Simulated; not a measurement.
**K2SnH6O6: field gradients at two levels of theory**

Cell: a Materials Project structure (computed, not necessarily an observed phase), taken as it stands.

Space group R-3:H (No. 148); a = 6.6802, c = 12.6936 Å, γ = 120.00°.

```csv
site,Wyckoff,site symmetry,x,y,z
K,6c,3.,0.0000,0.0000,0.2908
Sn,3a,-3.,0.0000,0.0000,0.0000
H,18f,1,0.3399,0.2295,0.4710
O,18f,1,0.3743,0.1278,0.4272
```

One atom of each set is listed; the run and its k-mesh use a cell of 15 atoms with edges of 5.73, 5.73, 5.73 Å.

First run. Level of theory: DFT, PBE, plane waves and PAW, scalar-relativistic, 420 eV cutoff, Γ-centred 4×4×4 k-points, Fermi–Dirac smearing 0.02 eV.

```tsv
site	V_zz (10²¹ V/m²)	η
K	-0.64	0.00
Sn	-2.41	0.00
H	3.39	0.04
O	10.39	0.94
```

Second run. The same atoms and settings, except that the gradients are read without the response of the frozen cores to their surroundings (frozen_core: stored), which the first run includes.

Q: Given the first result, estimate the second.

A: 

| site | V_zz | η | change of V_zz |
| --- | --- | --- | --- |
| K | -0.63 | 0.00 | +0.01 |
| Sn | -2.21 | 0.00 | +0.20 |
| H | 3.39 | 0.04 | 0.00 |
| O | 10.68 | 0.94 | +0.29 |

The largest change of V_zz is on O, from 10.39 to 10.68. In per cent, |V_zz| changes by -2 on K, -8 on Sn, 0 on H, +3 on O (all sites that start above 0.5).

Without spin–orbit coupling (the program notes it for Sn) the gradients can shift by some per cent, and by up to a factor of two, as the program warns.

Cost: of two timed runs behind this (inputs of 15 atoms), the shorter needed 7.5 s of wall time and the longer 8.1 s, on one thread of Intel Xeon Platinum 8488C (Sapphire Rapids). Launch command: `dft run input.yaml --threads 1 --pin off --max-ram 2560MiB --backend cpu --events-out ev --progress --plain --runs-dir out`. The hosts were shared, and the program was a development build.
